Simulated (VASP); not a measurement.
# Ge3N4 (Fd-3m) in VASP: a series of runs

Aim: see how the results for Ge3N4 move with the level of theory and the settings. Levels: PBE-based global hybrid with 20 % exact exchange, PBE-based global hybrid with 35 % exact exchange. Tasks: single point.

Program: VASP 6.6.1. These are calculated values, not measurements. Logs are shortened: lines on timing, memory, paths and dates and some standing lists are left out, and cuts for length are marked.

## Step 1: The cell of the first run

Symmetry: Fd-3m, No. 227, cubic system. Conventional cell: a = 8.309 Å, b = 8.309 Å, c = 8.309 Å, α = 90.00°, β = 90.00°, γ = 90.00°. Ge (site symmetry -3m) has 6 N at 2.01 Å within 2.7 Å. Ge (site symmetry -43m) has 4 N at 1.92 Å within 2.5 Å. N (site symmetry 3m) has 4 Ge at 1.92 to 2.01 Å within 2.5 Å.

## Step 2: Single point, PBE-based global hybrid with 20 % exact exchange

The input, POSCAR:

```
Ge3N4
1.0
    0.0000000000      4.1545500000      4.1545500000
    4.1545500000      0.0000000000      4.1545500000
    4.1545500000      4.1545500000      0.0000000000
Ge N
6 8
Direct
    0.6250000000      0.6250000000      0.6250000000
    0.1250000000      0.6250000000      0.6250000000
    0.6250000000      0.6250000000      0.1250000000
    0.6250000000      0.1250000000      0.6250000000
    0.0000000000      0.0000000000      0.0000000000
    0.2500000000      0.2500000000      0.2500000000
    0.3832000000      0.3832000000      0.3832000000
    0.3996000000      0.8668000000      0.8668000000
    0.3832000000      0.3832000000      0.8504000000
    0.8668000000      0.3996000000      0.8668000000
    0.8504000000      0.3832000000      0.3832000000
    0.8668000000      0.8668000000      0.8668000000
    0.3832000000      0.8504000000      0.3832000000
    0.8668000000      0.8668000000      0.3996000000
```

The input, INCAR.step1:

```
ALGO     = Normal         # electronic algorithm
EDIFF    = 1E-5           # SCF threshold, eV
ENCUT    = 520            # plane-wave cutoff, eV
GGA      = PE             # functional
GGA_COMPAT= F            
ISIF     = 2              # what is computed and relaxed
ISMEAR   = 0              # smearing method
LASPH    = T              # aspherical terms in the spheres
LREAL    = F              # projectors in reciprocal space
LUSENCCL = F            
LWAVE    = T              # write WAVECAR
NBANDS   = 75             # bands
NELM     = 120            # most SCF steps
PREC     = Accurate       # precision mode
SIGMA    = 0.01           # smearing width, eV
```

The input, INCAR.step2:

```
AEXX     = 0.2            # exact-exchange fraction
ALGO     = Normal         # electronic algorithm
EDIFF    = 1E-6           # SCF threshold, eV
ENCUT    = 520            # plane-wave cutoff, eV
GGA      = PE             # functional
GGA_COMPAT= F            
ISIF     = 2              # what is computed and relaxed
ISMEAR   = 0              # smearing method
ISTART   = 1            
LASPH    = T              # aspherical terms in the spheres
LCHARG   = T              # write CHGCAR
LELF     = T              # ELF
LHFCALC  = T              # exact exchange
LREAL    = F              # projectors in reciprocal space
LUSENCCL = F            
LVHAR    = T            
LWAVE    = F              # write WAVECAR
NBANDS   = 75             # bands
NELM     = 120            # most SCF steps
PREC     = Accurate       # precision mode
PRECFOCK = Fast         
SIGMA    = 0.01           # smearing width, eV
```

The input, KPOINTS:

```
k-points
0
Gamma
  4 4 4
```

Potentials or basis: VASP PAW PBE potentials, release 64 (Ge_d, N).

Started as:

```sh
> cat potpaw_PBE.64/Ge_d/POTCAR potpaw_PBE.64/N/POTCAR > POTCAR
> cp INCAR.step1 INCAR
> mpirun -np 1 vasp_std > vasp.out
> cp INCAR.step2 INCAR
> mpirun -np 1 vasp_std > vasp.out
```

OUTCAR:

```text
AEXX = 0.2
   EDIFF = 1E-6
   ENCUT = 520
   GGA = PE
   ISIF = 2
   ISMEAR = 0
   ISTART = 1
   LASPH = T
   LHFCALC = T
   LREAL = F
   NELM = 120
   PREC = Accurate
   PRECFOCK = Fast

 ion  position               nearest neighbor table
   1  0.625  0.625  0.625-   8 2.01   9 2.01  10 2.01  11 2.01  13 2.01  14 2.01
   2  0.125  0.625  0.625-   7 2.01  12 2.01  10 2.01   9 2.01  13 2.01  14 2.01
   3  0.625  0.625  0.125-   7 2.01  12 2.01  10 2.01  11 2.01   8 2.01  13 2.01
   4  0.625  0.125  0.625-   7 2.01  12 2.01   9 2.01  11 2.01   8 2.01  14 2.01
   5  0.000  0.000  0.000-   8 1.92  10 1.92  14 1.92  12 1.92
   6  0.250  0.250  0.250-   9 1.92  11 1.92  13 1.92   7 1.92
   7  0.383  0.383  0.383-   6 1.92   3 2.01   4 2.01   2 2.01
   8  0.400  0.867  0.867-   5 1.92   1 2.01   4 2.01   3 2.01
   9  0.383  0.383  0.850-   6 1.92   1 2.01   4 2.01   2 2.01
  10  0.867  0.400  0.867-   5 1.92   1 2.01   3 2.01   2 2.01
  11  0.850  0.383  0.383-   6 1.92   1 2.01   4 2.01   3 2.01
  12  0.867  0.867  0.867-   5 1.92   3 2.01   4 2.01   2 2.01
  13  0.383  0.850  0.383-   6 1.92   1 2.01   3 2.01   2 2.01
  14  0.867  0.867  0.400-   5 1.92   1 2.01   4 2.01   2 2.01

  LATTYP: Found a face centered cubic cell.
 ALAT       =     8.3091000000

  Lattice vectors:

 A1 = (   0.0000000000,   4.1545500000,   4.1545500000)
 A2 = (   4.1545500000,   0.0000000000,   4.1545500000)
 A3 = (   4.1545500000,   4.1545500000,   0.0000000000)

Analysis of symmetry for initial positions (statically):
=====================================================================
 Subroutine PRICEL returns:
 Original cell was already a primitive cell.

 Routine SETGRP: Setting up the symmetry group for a
 face centered cubic supercell.

 Subroutine GETGRP returns: Found 48 space group operations
 (whereof 24 operations were pure point group operations)
 out of a pool of 48 trial point group operations.

The static configuration has the point symmetry T_d .
 The point group associated with its full space group is O_h .

Analysis of symmetry for dynamics (positions and initial velocities):
=====================================================================
 Subroutine PRICEL returns:
 Original cell was already a primitive cell.

 Routine SETGRP: Setting up the symmetry group for a
 face centered cubic supercell.

 Subroutine GETGRP returns: Found 48 space group operations
 (whereof 24 operations were pure point group operations)
 out of a pool of 48 trial point group operations.

The dynamic configuration has the point symmetry T_d .
 The point group associated with its full space group is O_h .

 Subroutine INISYM returns: Found 48 space group operations
 (whereof 24 operations are pure point group operations),
 and found     1 'primitive' translations

----------------------------------------------------------------------------------------

                                     Primitive cell

  volume of cell :     143.4174

  direct lattice vectors                    reciprocal lattice vectors
     0.000000000  4.154550000  4.154550000    -0.120349978  0.120349978  0.120349978
     4.154550000  0.000000000  4.154550000     0.120349978 -0.120349978  0.120349978
     4.154550000  4.154550000  0.000000000     0.120349978  0.120349978 -0.120349978

  length of vectors
     5.875420956  5.875420956  5.875420956     0.208452276  0.208452276  0.208452276

  position of ions in fractional coordinates (direct lattice)
     0.625000000  0.625000000  0.625000000
     0.125000000  0.625000000  0.625000000
     0.625000000  0.625000000  0.125000000
     0.625000000  0.125000000  0.625000000
     0.000000000  0.000000000  0.000000000
     0.250000000  0.250000000  0.250000000
     0.383200000  0.383200000  0.383200000
     0.399600000  0.866800000  0.866800000
     0.383200000  0.383200000  0.850400000
     0.866800000  0.399600000  0.866800000
     0.850400000  0.383200000  0.383200000
     0.866800000  0.866800000  0.866800000
     0.383200000  0.850400000  0.383200000
     0.866800000  0.866800000  0.399600000

[... 34 lines left out ...]

  Shift w.r.t. Gamma in fractional coordinates (k-lattice)
     0.000000000  0.000000000  0.000000000

 Subroutine IBZKPT returns following result:
 ===========================================

 Found      8 irreducible k-points:

 Following reciprocal coordinates:
            Coordinates               Weight
  0.000000  0.000000  0.000000      1.000000
  0.250000  0.000000  0.000000      8.000000
  0.500000  0.000000  0.000000      4.000000
  0.250000  0.250000  0.000000      6.000000
  0.500000  0.250000  0.000000     24.000000
 -0.250000  0.250000  0.000000     12.000000
  0.500000  0.500000  0.000000      3.000000
 -0.250000  0.500000  0.250000      6.000000
   k-points           NKPTS =      8   k-points in BZ     NKDIM =     64   number of bands    NBANDS=     75
   number of dos      NEDOS =    301   number of ions     NIONS =     14
   total plane-waves  NPLWV = 110592
   dimension x,y,z NGX =    48 NGY =   48 NGZ =   48
   dimension x,y,z NGXF=    96 NGYF=   96 NGZF=   96
   ions per type =               6   8
   NGX,Y,Z   is equivalent  to a cutoff of  13.58, 13.58, 13.58 a.u.
   NGXF,Y,Z  is equivalent  to a cutoff of  27.16, 27.16, 27.16 a.u.
 SYSTEM =  unknown system
   PREC   = accura    normal or accurate (medium, high low for compatibility)
   ISTART =      1    job   : 0-new  1-cont  2-samecut
   ICHARG =      0    charge: 1-file 2-atom 10-const
   ISPIN  =      1    spin polarized calculation?
   LNONCOLLINEAR =      F non collinear calculations
   LSORBIT =      F    spin-orbit coupling
   LASPH  =      T    aspherical Exc in radial PAW
   ENCUT  =  520.0 eV  38.22 Ry    6.18 a.u.  10.92 10.92 10.92*2*pi/ulx,y,z
   NELM   =    120;   NELMIN=  2; NELMDL=  0     # of ELM steps
   EDIFF  = 0.1E-05   stopping-criterion for ELM
   LREAL  =      F    real-space projection
   EDIFFG = 0.1E-04   stopping-criterion for IOM
   NSW    =      0    number of steps for IOM
   IBRION =     -1    ionic relax: 0-MD 1-quasi-New 2-CG
   NFREE  =      0    steps in history (QN), initial steepest desc. (CG)
   ISIF   =      2    stress and relaxation
   ISYM   =      3    0-nonsym 1-usesym 2-fastsym
   POTIM  = 0.5000    time-step for ionic-motion
   TEBEG  =    0.0;   TEEND  =   0.0 temperature during run
   PSTRESS=    0.0 pullay stress
   NELECT =     124.0000    total number of electrons
   NUPDOWN=      -1.0000    fix difference up-down
   EMIN   =  10.00;   EMAX   =-10.00  energy-range for DOS
   EFERMI =   0.00;   METHOD = LEGACY
   ISMEAR =     0;   SIGMA  =   0.01  broadening in eV -4-tet -1-fermi 0-gaus
   EFERMI_NEDOS =   21; number of points for ismear=-14 and -15
   IALGO  =     38    algorithm
   IMIX   =      1    mixing-type and parameters
     AMIX     =   0.40;   BMIX     =  1.00
     AMIX_MAG =   1.60;   BMIX_MAG =  1.00
  volume/ion in A,a.u.               =      10.24        69.13
  Fermi-wavevector in a.u.,A,eV,Ry     =   1.559605  2.947227 33.094391  2.432369
  Thomas-Fermi vector in A             =   2.662939
   LORBIT       =      0    0 simple, 1 ext, 2 COOP (PROOUT), +10 PAW based schemes
   GGA     = PE    functional components
   LHFCALC =     T    Hartree Fock is set to
   PRECFOCK=fast      Normal, Fast or Accurate (Low or Medium for compatibility)
   ENCUT4O =  -1.0   cutoff for four orbital integrals eV
   NKREDX  =     1    reduce k-point grid by
   NKREDY  =     1    reduce k-point grid by
   NKREDZ  =     1    reduce k-point grid by
   AEXX    =    0.2000 exact exchange contribution
   HFSCREEN=    0.0000 screening length (either q_TF or 0.3 A-1)
   HFSCREENC=   0.0000 screening length for correlation (either q_TF or 0.3 A-1)
   ENCUTFOCK=  -1.0 apply spherical cutoff to Coloumb kernel
   IVDW    =     0    specifies the selected vdW correction
   LEPSILON=     F    determine dielectric tensor
   LRPA    =     F    only Hartree local field effects (RPA)
 non-spin polarized calculation
 Gauss-broadening in eV      SIGMA  =   0.01
  energy-cutoff  :      520.00
  volume of cell :      143.42
 maximum number of plane-waves:      3895
 NGX is ok and might be reduce to    48
  NGX = 24; NGY = 24; NGZ = 24

 number of electron     123.9999945 magnetization

 Free energy of the ion-electron system (eV)
  ---------------------------------------------------
  ext. energy  EPLUGINS =         0.00000000
  ---------------------------------------------------
  free energy    TOTEN  =      -116.04345433 eV

  energy without entropy =     -116.04345433  energy(sigma->0) =     -116.04345433

 E-fermi :   6.1571     XC(G=0): -10.1512

 val. band max:        6.0387067561   @ k =  -0.2500   0.2500   0.0000
 cond. band min:       9.5636373756   @ k =   0.0000   0.0000   0.0000
 fundamental gap:      3.5249306195
 Fermi energy:         6.1571476712

 k-point     1 :       0.0000    0.0000    0.0000
  band No.  band energies     occupation
      1     -20.5597      2.00000
      2     -20.5597      2.00000
      3     -20.5597      2.00000
      4     -20.5502      2.00000
      5     -20.5502      2.00000
      6     -20.5502      2.00000
[... 605 lines left out ...]
     73      16.5521      0.00000
     74      16.5537      0.00000
 [bands above 74 left out]

------------------------ aborting loop because EDIFF is reached ----------------------------------------

  FORCE on cell =-STRESS in cart. coord.  units (eV):
  Direction    XX          YY          ZZ          XY          YZ          ZX
  --------------------------------------------------------------------------------------
  -------------------------------------------------------------------------------------
  Total       -7.5924299     -7.5924299     -7.5924299      0.0000000     -0.0000000      0.0000000
  in kB      -84.8182690    -84.8182690    -84.8182690      0.0000000     -0.0000000      0.0000000
  external PRESSURE =     -84.8182690 kB  Pullay stress =       0.0000000 kB

 VOLUME and BASIS-vectors are now :
 -----------------------------------------------------------------------------
  energy-cutoff  :      520.00
  volume of cell :      143.42
      direct lattice vectors                 reciprocal lattice vectors
     0.000000000  4.154550000  4.154550000    -0.120349978  0.120349978  0.120349978
     4.154550000  0.000000000  4.154550000     0.120349978 -0.120349978  0.120349978
     4.154550000  4.154550000  0.000000000     0.120349978  0.120349978 -0.120349978

 POSITION                                       TOTAL-FORCE (eV/Angst)
 -----------------------------------------------------------------------------------
      5.19319      5.19319      5.19319         0.000000      0.000000      0.000000
      5.19319      3.11591      3.11591         0.000000      0.000000      0.000000
      3.11591      3.11591      5.19319         0.000000      0.000000      0.000000
      3.11591      5.19319      3.11591         0.000000      0.000000      0.000000
      0.00000      0.00000      0.00000        -0.000000      0.000000      0.000000
      2.07728      2.07728      2.07728         0.000000      0.000000      0.000000
      3.18405      3.18405      3.18405         0.041092      0.041092      0.041092
      7.20233      5.26132      5.26132        -0.041092      0.041092      0.041092
      5.12505      5.12505      3.18405        -0.041092     -0.041092      0.041092
      5.26132      7.20233      5.26132         0.041092     -0.041092      0.041092
      3.18405      5.12505      5.12505         0.041092     -0.041092     -0.041092
      7.20233      7.20233      7.20233        -0.041092     -0.041092     -0.041092
      5.12505      3.18405      5.12505        -0.041092      0.041092     -0.041092
      5.26132      5.26132      7.20233         0.041092      0.041092     -0.041092
 -----------------------------------------------------------------------------------
    total drift:                               -0.000006     -0.000003     -0.000006

  FREE ENERGIE OF THE ION-ELECTRON SYSTEM (eV)
  ---------------------------------------------------
  free  energy   TOTEN  =      -116.0434543269 eV

  energy  without entropy=     -116.0434543269  energy(sigma->0) =     -116.04345433
```

Wall time 37 min (1 × NVIDIA H100 80GB with 1 thread of AMD EPYC 7R13 (Zen 3), shared host); peak memory 1.3 GiB.

What came out:

- Free energy: -116.0435 eV
- Pressure: -8.5 GPa
- Largest force: 0.071 eV/Å
- Band gap on the k mesh: 3.52 eV (least direct gap 3.56 eV)

Forces in eV/Å, atoms in the order of the input:
```
Ge   0.000  0.000  0.000
Ge   0.000  0.000  0.000
Ge   0.000  0.000  0.000
Ge   0.000  0.000  0.000
Ge   0.000  0.000  0.000
Ge   0.000  0.000  0.000
N    0.041  0.041  0.041
N   -0.041  0.041  0.041
N   -0.041 -0.041  0.041
N    0.041 -0.041  0.041
N    0.041 -0.041 -0.041
N   -0.041 -0.041 -0.041
N   -0.041  0.041 -0.041
N    0.041  0.041 -0.041
```

Levels at points of the mesh, in eV from the valence-band top:
| k point | band 60 | band 61 | band 62 | band 63 | band 64 | band 65 |
| --- | --- | --- | --- | --- | --- | --- |
| (0.00, 0.00, 0.00) | -0.03 | -0.03 | -0.03 | 3.52 | 3.64 | 3.64 |
| (0.50, 0.00, 0.00) | -0.62 | -0.11 | -0.11 | 5.19 | 5.35 | 6.46 |
| (0.50, 0.50, 0.00) | -0.99 | -0.19 | -0.19 | 6.50 | 6.50 | 7.27 |

Caveat: the cell stands under tension; the PAW data sets were made with another functional, which shifts forces and pressure a little. A k mesh can miss the band edges.

## Step 3: Single point, PBE-based global hybrid with 35 % exact exchange

POSCAR is that of step 2.

The input, INCAR.step1:

```
PREC = Accurate ; ENCUT = 520
EDIFF = 1E-5 ; ISMEAR = 0
SIGMA = 0.01 ; LREAL = False
LASPH = True ; NELM = 120
ALGO = Normal ; ISIF = 2
LWAVE = True ; LCHARG = False
NBANDS = 75 ; GGA = PE
GGA_COMPAT = False ; LUSENCCL = False
```

The input, INCAR.step2:

```
PREC = Accurate ; ENCUT = 520
EDIFF = 1E-6 ; ISMEAR = 0
SIGMA = 0.01 ; LREAL = False
LASPH = True ; NELM = 120
ALGO = Normal ; ISIF = 2
LWAVE = False ; LCHARG = False
GGA = PE ; LHFCALC = True
AEXX = 0.35 ; PRECFOCK = Fast
NBANDS = 75 ; ISTART = 1
GGA_COMPAT = False ; LUSENCCL = False
```

The input, KPOINTS:

```
regular mesh
0
Gamma
  4 4 4
```

Potentials or basis: VASP PAW PBE potentials, release 64 (Ge_d, N).

Started as:

```sh
> cat potpaw_PBE.64/Ge_d/POTCAR potpaw_PBE.64/N/POTCAR > POTCAR
> cp INCAR.step1 INCAR
> mpirun -np 1 vasp_std > vasp.out
> cp INCAR.step2 INCAR
> mpirun -np 1 vasp_std > vasp.out
```

Wall time 35 min (1 × NVIDIA H100 80GB with 1 thread of AMD EPYC 7R13 (Zen 3), shared host); peak memory 1.3 GiB.

Results (log left out):

```
Free energy            : -133.9699 eV
Pressure               : -14.7 GPa
Largest force          : 0.130 eV/Å
Band gap on the k mesh : 4.82 eV (least direct gap 4.87 eV)
```

Forces in eV/Å, atoms in the order of the input:
```
Ge   0.000  0.000  0.000
Ge   0.000  0.000  0.000
Ge   0.000  0.000  0.000
Ge   0.000  0.000  0.000
Ge   0.000  0.000  0.000
Ge   0.000  0.000  0.000
N    0.075  0.075  0.075
N   -0.075  0.075  0.075
N   -0.075 -0.075  0.075
N    0.075 -0.075  0.075
N    0.075 -0.075 -0.075
N   -0.075 -0.075 -0.075
N   -0.075  0.075 -0.075
N    0.075  0.075 -0.075
```

Levels at points of the mesh, in eV from the valence-band top:
| k point | band 59 | band 60 | band 61 | band 62 | band 63 | band 64 | band 65 | band 66 |
| --- | --- | --- | --- | --- | --- | --- | --- | --- |
| (0.00, 0.00, 0.00) | -0.39 | -0.05 | -0.05 | -0.05 | 4.82 | 4.83 | 4.83 | 4.83 |
| (0.50, 0.00, 0.00) | -0.74 | -0.67 | -0.12 | -0.12 | 6.47 | 6.69 | 7.81 | 7.81 |
| (0.50, 0.50, 0.00) | -1.02 | -1.02 | -0.22 | -0.22 | 7.88 | 7.88 | 8.65 | 8.65 |

Caveat: the cell stands under tension; the PAW data sets were made with another functional, which shifts forces and pressure a little. A k mesh can miss the band edges.
